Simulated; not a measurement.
NiPt:

```
Pt Ni
1.0
     2.70994    0.00000    0.00000
     0.00000    2.70994    0.00000
     0.00000    0.00000    3.57832
Pt Ni
1 1
Direct
  0.00000 0.00000 0.00000
  0.50000 0.50000 0.50000
```

The cell comes from a database or a generator and needn't be the stable form of this composition.

Base run:

- Program: an electronic-structure code
- Functional: PBEsol
- Potentials or basis: built-in PAW
- Cutoff: 420 eV
- Density cutoff: 1680 eV
- k mesh: 10 × 10 × 8
- Occupations: fermi-dirac, width 0.05 eV
- Spin: collinear spin, ferromagnetic start
- Starting moments: [0.0, 1.0] μB

Its results: band gap on the k mesh none (metal or under the smearing width); pressure -5.4 GPa; net moment 1.10 μB per cell.

Question: The run is repeated on the same cell with these changes: spin from collinear spin, ferromagnetic start to non-collinear spin, ferromagnetic start, spin-orbit coupling; potential files from those of the base run to others of the same set; moments at the start from [0.0, 1.0] to [0.0, 0.0, 0.0, 1.0, 0.0, 0.0]. What comes out?

Answer: Band gap on the k mesh none (metal or under the smearing width); pressure -5.9 GPa; net moment 0.95 μB per cell.

Caveats: the PAW data sets come from PBE, with cores solved anew for the run's functional, which leaves a small shift of forces and pressure.

Not every run made on this cell is shown here.

Wall times with 2 atoms in the input: PBEsol single point, 12 s on one thread of Intel Xeon at 2.3 GHz; PBEsol band structure with spin-orbit coupling, 65 s on 2 threads of Arm Neoverse V1. This isn't a like-for-like benchmark. The hosts were shared, so the times are rough. The program was a development build.
